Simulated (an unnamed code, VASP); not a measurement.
# Cross-check of Al36BN35 (B_N) between VASP and the unnamed code, part 2 of 2

Aim: how closely do two programs agree when they are given the same cell, functional and k mesh? Of the first pair: The structure shown is the start of the unnamed-code relaxation below; VASP solves that cell, so the two are compared at the walk's first step.

VASP 6.6.1 and the unnamed code.

So far: Set-up; the unnamed code: relaxation, r2SCAN.

## (3) VASP: single point, r2SCAN, start cell, pair 1

Level of this step: r2SCAN, spin-polarised from a ferromagnetic start; plane waves and PAW (Al, N, B) (VASP).

The same cell, functional and mesh now go to VASP, with its own data sets.

Lines of VASP's logs that name or quote its potential files are left out.

INCAR

```
SYSTEM = Al36BN35
PREC = Accurate
ENCUT = 580
EDIFF = 1E-06
NELM = 200
ISMEAR = 0
SIGMA = 0.01
LREAL = Auto
ALGO = Normal
METAGGA = R2SCAN
LASPH = .TRUE.
NBANDS = 200
ISPIN = 2
MAGMOM = -0 -0 0 0 -0 0 0 0 0 0 -0 -0 -0 0.01 0 0 0.02 0.03 -0 0 -0 0 0 0 -0 -0 -0 0 -0 0.02 0 0 -0 -0 0 0 0 -0 0 -0 0.02 0 0 0 0 0 0 0 0.05 0.05 0 0.02 0.04 -0 0.03 0.04 0 0 0 0 -0 0 -0 0.03 0.01 0 0.05 0 0 0 -0 0.59
LORBIT = 11
LWAVE = .FALSE.
LCHARG = .FALSE.
ISIF = 2
ISYM = 0
NUPDOWN = 2
GGA_COMPAT = .FALSE.
LMIXTAU = .TRUE.
NCORE = 2
```

POSCAR

```
Al36BN35
1.0
    9.3195655359      0.0000000860      0.0000000000
   -4.6597828424      8.0709804634      0.0000000000
    0.0000000000      0.0000000000      9.9564777190
Al N B
36 35 1
Direct
    0.2200464327      0.1140941903      0.2468471350
    0.1169388188      0.2236859571      0.5006311610
    0.2273014656      0.1136885394      0.7467267250
    0.1135234817      0.2251260548      0.0039456002
    0.2189867812      0.4410346422      0.2456612739
    0.1069293560      0.5495758552      0.4989099700
    0.2160651812      0.4414013883      0.7501560502
    0.1052856534      0.5540439617      0.0006968610
    0.2175471977      0.7766444250      0.2526979993
    0.1117459493      0.8855770402      0.5032641202
    0.2271147651      0.7769552917      0.7492432776
    0.1161101943      0.8883719918      0.9986935421
    0.5611031914      0.1134539919      0.2474033558
    0.4460603006      0.2277589408      0.4976240735
    0.5551517299      0.1142244064      0.7456669125
    0.4388454733      0.2171676626      0.9991964308
    0.5580728237      0.4485409138      0.2458601394
    0.4405402583      0.5520052963      0.4960009091
    0.5532815187      0.4482295514      0.7503723918
    0.4385425086      0.5535652059      0.9983681258
    0.5609998817      0.7787657250      0.2513641943
    0.4429906281      0.8854681280      0.5037816728
    0.5534522733      0.7816410882      0.7506725984
    0.4411891429      0.8830637113      0.0012806016
    0.8884950007      0.1116070009      0.2545712522
    0.7715917877      0.2190707736      0.4993351203
    0.8901376747      0.1086420575      0.7535778427
    0.7717510489      0.2184392518      0.9986890224
    0.8922239844      0.4505722619      0.2502942376
    0.7816200431      0.5555083367      0.5030835343
    0.8946995863      0.4458637881      0.7485539777
    0.7719757046      0.5534090875      0.0012139113
    0.8843629555      0.7791531590      0.2492007786
    0.7724915344      0.8874981133      0.4972602902
    0.8867770162      0.7744782622      0.7453734352
    0.7765005058      0.8843151047      0.9963490383
    0.2190671848      0.1062714728      0.4434568253
    0.1157615554      0.2276999676      0.1919149577
    0.2237099944      0.1071436097      0.9424758700
    0.1084815765      0.2162410129      0.6916617698
    0.2164162082      0.4415566358      0.4421496361
    0.1073077718      0.5541989615      0.1943293657
    0.2186073657      0.4384613489      0.9415626956
    0.1051608415      0.5517682779      0.6915712759
    0.2235773529      0.7808618803      0.4360464737
    0.1152221598      0.8943121623      0.1924419513
    0.2186722379      0.7795114868      0.9428786228
    0.1114056054      0.8838224826      0.6915587213
    0.5567615903      0.1165689790      0.4384976418
    0.4504778225      0.2258181604      0.1914010209
    0.5568011667      0.1068721398      0.9385299966
    0.4481273456      0.2283499471      0.6899411814
    0.4420785811      0.5552289443      0.1949697528
    0.5539689992      0.4385306058      0.9396287788
    0.4440621045      0.5528976290      0.6948471332
    0.5532223083      0.7799845361      0.4438146827
    0.4383837584      0.8853719811      0.1894631870
    0.5555085789      0.7820958037      0.9374481883
    0.4485359610      0.8898011826      0.6867799229
    0.8908904171      0.1166963453      0.4424408033
    0.7788038111      0.2278838292      0.1915395237
    0.8915964424      0.1168755057      0.9422308034
    0.7837120828      0.2260985441      0.6892349075
    0.8848057156      0.4446591019      0.4372672870
    0.7811171173      0.5531399751      0.1922063258
    0.8896448748      0.4470952371      0.9449058458
    0.7720489426      0.5518722234      0.6886475512
    0.8863254096      0.7769189818      0.4449529367
    0.7763971648      0.8843998527      0.1937633021
    0.8842791606      0.7719330944      0.9409247190
    0.7831612655      0.8939089824      0.6915921669
    0.5579821880      0.4465239345      0.4449472118
```

KPOINTS

```
Points of the shifted mesh
1
Reciprocal
 0.2500000000  0.2500000000  0.2500000000 1
```

PAW data sets: Al, N and B (PBE family, release 64).

Launch:

```sh
> mpirun -np 8 vasp_std
```

Numbers of over 12 decimals in the logs are rounded to 6 here.

The log of the run:

```text
[banner, memory and clock lines left out]
running    8 mpi-ranks, on    1 nodes
[...]
|                                                                             |
|               ----> ADVICE to this user running VASP <----                  |
|                                                                             |
|     You enforced a specific xc type in the INCAR file but a different       |
|     [... a line on the potential file left out ...]
|     I HOPE YOU KNOW WHAT YOU ARE DOING!                                     |
|                                                                             |

 LDA part: xc-table for (None), standard interpolation
 POSCAR, INCAR and KPOINTS ok, starting setup
[...]
entering main loop
       N       E                     dE             d eps       ncg     rms          rms(c)
DAV:   1     0.111713432872E+04    0.11171E+04   -0.14599E+05   800   0.146E+03
DAV:   2    -0.688496763425E+03   -0.18056E+04   -0.17211E+04   992   0.293E+02
DAV:   3    -0.831243763815E+03   -0.14275E+03   -0.14144E+03   976   0.885E+01
DAV:   4    -0.833479347140E+03   -0.22356E+01   -0.22285E+01   968   0.116E+01
[...]
DAV:  21    -0.680940852024E+03   -0.56402E-05   -0.11973E-05   864   0.103E-02    0.359E-03
DAV:  22    -0.680940850141E+03    0.18835E-05   -0.18378E-05   856   0.827E-03    0.392E-03
DAV:  23    -0.680940849425E+03    0.71542E-06   -0.45535E-06   704   0.482E-03
   1 F= -.68094085E+03 E0= -.68094085E+03  d E =-.208015E-16  mag=     2.0000
```

Hardware: 8 MPI ranks of Intel Xeon Platinum 8259CL at 2.50GHz (Skylake/Cascade Lake), shared host.

Parts of OUTCAR (step 3):

```text
  FREE ENERGIE OF THE ION-ELECTRON SYSTEM (eV)
  ---------------------------------------------------
  free  energy   TOTEN  =      -680.9408494252 eV

  energy  without entropy=     -680.9408494252  energy(sigma->0) =     -680.94084943

 magnetization (x)
# of ion       s       p       d       tot
------------------------------------------
    1       -0.000  -0.000   0.000  -0.000
    2       -0.000  -0.000   0.000  -0.000
    3        0.000   0.001   0.000   0.001
    4       -0.000   0.000   0.000   0.000
    5       -0.000  -0.000   0.000  -0.000
    6        0.001   0.002   0.000   0.003
    7        0.000   0.001   0.000   0.001
    8       -0.000   0.000   0.000   0.000
    9       -0.000   0.000   0.000  -0.000
   10        0.000   0.000   0.000   0.000
   11       -0.000  -0.000   0.000  -0.000
   12       -0.000  -0.000   0.000  -0.000
   13       -0.000  -0.000   0.000  -0.001
[...]
--------------------------------------------------
tot          0.111   1.156   0.000   1.267
```

The run ends at a pressure of 2.72 GPa, with forces up to 4.5 eV/Å.

## (4) Comparison

Known differences besides the potentials themselves: VASP starts from the moments at which the unnamed code ended; VASP keeps PBE cores, the unnamed code makes them for the functional; fixed occupations in the unnamed code, narrow Gaussian smearing in VASP; the cutoff is 500 eV in the unnamed code and 580 eV in VASP (PREC = Accurate, projectors in real space). Total energies have different zeros and are not compared.

Forces on 8 of the 72 atoms, those with the largest forces and the largest differences (eV/Å; atoms numbered as in POSCAR):

| atom | unnamed code x, y, z | VASP x, y, z |
| --- | --- | --- |
| Al5 | -0.381, 1.200, 1.360 | -0.382, 1.208, 1.380 |
| Al14 | -1.112, -4.223, 0.909 | -1.114, -4.219, 0.911 |
| Al18 | -2.855, 1.248, 1.650 | -2.870, 1.230, 1.654 |
| Al22 | -0.786, 0.903, -1.591 | -0.790, 0.909, -1.584 |
| Al30 | 1.607, 1.884, -0.248 | 1.614, 1.863, -0.248 |
| Al31 | -2.028, -0.569, 0.944 | -2.038, -0.569, 0.941 |
| Al33 | 1.873, -0.577, 0.929 | 1.885, -0.581, 0.925 |
| N47 | 1.620, -1.097, -0.910 | 1.635, -1.105, -0.916 |

The forces differ by 6.8 meV/Å r.m.s., which is 0.8 % of the r.m.s. force of 0.857 eV/Å (both taken over all components). Moments aren't recorded for both runs of this pair, so they may hold unlike magnetic states.

## (5) the unnamed code: relaxation, r2SCAN

This run makes the geometry at which the two programs are then compared.

The structure compared here is the end of the unnamed-code relaxation.

This is the run of step 2 again, met here at its other cell.

## (6) VASP: single point, r2SCAN, relaxed atoms in a fixed cell, pair 2

The same cell, functional and mesh now go to VASP, with its own data sets.

INCAR is that of step 3.

POSCAR

```
Al36BN35
1.0
    9.3195655372      0.0000000854      0.0000000000
   -4.6597828426      8.0709804647      0.0000000000
    0.0000000000      0.0000000000      9.9564777200
Al N B
36 35 1
Direct
    0.2235378305      0.1124778072      0.2507070030
    0.1083918890      0.2205161242      0.5000709695
    0.2179779186      0.1085070404      0.7533614628
    0.1099316790      0.2217368131      0.0017963184
    0.2234994299      0.4446465077      0.2499924194
    0.1103941046      0.5555399909      0.5005422985
    0.2186696077      0.4423789881      0.7524102683
    0.1112284728      0.5557020976      0.0005340037
    0.2226232196      0.7780960550      0.2503810751
    0.1102674474      0.8878834681      0.5008040579
    0.2215158799      0.7771645072      0.7510249280
    0.1112179380      0.8888349316      0.0007998433
    0.5550092428      0.1123714520      0.2511066506
    0.4281523214      0.2055708911      0.5094143734
    0.5549970790      0.1088003634      0.7524466706
    0.4441917465      0.2218739259      0.9970679475
    0.5644340673      0.4503066582      0.2343260519
    0.4315234993      0.5571390411      0.5074656078
    0.5540650483      0.4427242677      0.7451162969
    0.4442295388      0.5558827452      0.9967963877
    0.5553458064      0.7770621090      0.2507085748
    0.4431432328      0.8881138440      0.5009666670
    0.5554538068      0.7788726646      0.7518158404
    0.4443478220      0.8888363329      0.0018799087
    0.8883049958      0.1112421655      0.2513590364
    0.7750879450      0.2226095847      0.4999585062
    0.8874338295      0.1105281438      0.7500468990
    0.7777218436      0.2221883785      0.0008710452
    0.8907464329      0.4455536399      0.2486642326
    0.7939559085      0.5658747176      0.4981308709
    0.8884336336      0.4432076940      0.7496038665
    0.7806687377      0.5571431256      0.9944012887
    0.8911725040      0.7795672093      0.2488584726
    0.7762270807      0.8875400591      0.4997160287
    0.8883970659      0.7785784886      0.7498992100
    0.7777822857      0.8892352707      0.0007149035
    0.2138120152      0.1047888618      0.4408181186
    0.1109252315      0.2220774510      0.1920456361
    0.2202797774      0.1108554071      0.9424311388
    0.1098151653      0.2210925844      0.6910951101
    0.2162015475      0.4430660462      0.4404629638
    0.1131174439      0.5560714609      0.1904621451
    0.2206394058      0.4434799639      0.9416636340
    0.1105990554      0.5550105477      0.6908996945
    0.2213150233      0.7773474592      0.4414479762
    0.1133766196      0.8901971113      0.1904357327
    0.2222314343      0.7779913151      0.9412516390
    0.1103401343      0.8876097652      0.6913004238
    0.5517223424      0.1091265752      0.4420686672
    0.4453567863      0.2228369229      0.1878452435
    0.5558194865      0.1103942770      0.9420043002
    0.4397084572      0.2152018825      0.6980847600
    0.4450293769      0.5566343271      0.1872925380
    0.5562980568      0.4451482810      0.9384941613
    0.4411761967      0.5561956593      0.6958136978
    0.5526305989      0.7767956024      0.4416631793
    0.4451800322      0.8893312005      0.1921060044
    0.5558150065      0.7791548399      0.9414261916
    0.4435478003      0.8876869947      0.6913398132
    0.8854272145      0.1104518966      0.4415146011
    0.7777799996      0.2225625670      0.1914986576
    0.8882217180      0.1112098556      0.9409958401
    0.7762833131      0.2213339913      0.6906172851
    0.8921580631      0.4447920252      0.4393071741
    0.7867329080      0.5602548371      0.1826802365
    0.8896156944      0.4436671899      0.9392020896
    0.7795084179      0.5563380732      0.6903008150
    0.8935375052      0.7838143390      0.4391209084
    0.7779733114      0.8888662415      0.1913285700
    0.8896362959      0.7800487570      0.9393403425
    0.7766546528      0.8881263525      0.6904503161
    0.5539875568      0.4401481017      0.4420208835
```

KPOINTS is that of step 3.

Launch:

```sh
> mpirun -np 8 vasp_std
```

The log of the run:

```text
[banner, memory and clock lines left out]
running    8 mpi-ranks, on    1 nodes
[...]
[... a notice as in an earlier step ...]

 LDA part: xc-table for (None), standard interpolation
 POSCAR, INCAR and KPOINTS ok, starting setup
[...]
entering main loop
       N       E                     dE             d eps       ncg     rms          rms(c)
DAV:   1     0.111453797319E+04    0.11145E+04   -0.14599E+05   800   0.146E+03
DAV:   2    -0.694515962761E+03   -0.18091E+04   -0.17307E+04  1008   0.293E+02
DAV:   3    -0.833816816894E+03   -0.13930E+03   -0.13814E+03   976   0.870E+01
DAV:   4    -0.835915831637E+03   -0.20990E+01   -0.20929E+01   960   0.113E+01
[...]
DAV:  20    -0.683833116508E+03   -0.11588E-04   -0.44954E-06   832   0.676E-03    0.528E-03
DAV:  21    -0.683833115085E+03    0.14230E-05   -0.22239E-06   600   0.493E-03    0.281E-03
DAV:  22    -0.683833114910E+03    0.17506E-06   -0.98401E-07   584   0.312E-03
   1 F= -.68383311E+03 E0= -.68383311E+03  d E =-.397418E-40  mag=     2.0000
```

Hardware: 8 MPI ranks of Intel Xeon Platinum 8259CL at 2.50GHz (Skylake/Cascade Lake), shared host.

Parts of OUTCAR (step 6):

```text
  FREE ENERGIE OF THE ION-ELECTRON SYSTEM (eV)
  ---------------------------------------------------
  free  energy   TOTEN  =      -683.8331149103 eV

  energy  without entropy=     -683.8331149103  energy(sigma->0) =     -683.83311491

 magnetization (x)
# of ion       s       p       d       tot
------------------------------------------
    1       -0.000  -0.000   0.000  -0.000
    2       -0.000  -0.000   0.000  -0.000
    3        0.000   0.001   0.000   0.001
    4       -0.000   0.000   0.000   0.000
    5       -0.000  -0.000   0.000  -0.000
    6        0.001   0.002   0.000   0.003
    7        0.000   0.001   0.000   0.001
    8       -0.000   0.000   0.000   0.000
    9       -0.000   0.000   0.000   0.000
   10        0.001   0.001   0.000   0.002
   11       -0.000  -0.000   0.000  -0.000
   12       -0.000  -0.000   0.000  -0.000
   13       -0.000  -0.000   0.000  -0.001
[...]
--------------------------------------------------
tot          0.110   1.041   0.000   1.151
```

The run ends at a pressure of 1.99 GPa, with forces up to 0.024 eV/Å.

## (7) Side by side

What differs besides the data sets and the points named for the pairs above, as far as they apply: site moments are counted in spheres of each program's own size. Total energies have different zeros and are not compared.

Compared:

| quantity | unnamed code | VASP | difference |
| --- | --- | --- | --- |
| total moment, fixed by the input (μB) | 2.00 | 2.00 | 0.00 |
| moment on B72 (μB) | 0.59 | 0.62 | -0.03 |
| moment on Al18 (μB) | 0.03 | 0.06 | -0.03 |
| moment on N67 (μB) | 0.05 | 0.05 | 0.00 |
| moment on N50 (μB) | 0.05 | 0.05 | 0.00 |

The largest component of a force difference here is 13 meV/Å.

## (8) Results

| Quantity | Value |
| --- | --- |
| r.m.s. force difference (single point, r2SCAN, start cell, pair 1) | 0.79 % of the r.m.s. force |
| difference in moment on B72 (single point, r2SCAN, relaxed atoms in a fixed cell, pair 2) | -0.032 μB |

**Reading.** The r.m.s. force difference is 0.79 % of the r.m.s. force (single point, r2SCAN, start cell, pair 1), within the 3 % picked in this series as the mark of a large difference. Such differences can come from data sets, numerical settings and the points named under the comparisons, not from the functional's error against experiment.

[Lines on the potential files, build, host, timing and source positions are cut from VASP's logs without a mark.]

[Logs are printed without paths, hosts, clocks, repeated set-up lines and the standing remarks that a program may print on its own settings, such as how far it seeks lower states.]

[Hosts, paths, dates, database ids (printed as entryN), source tags and the programs' standing remarks are cut or masked in the printed files.]

[VASP runs that did not converge can be left out without a line of their own.]
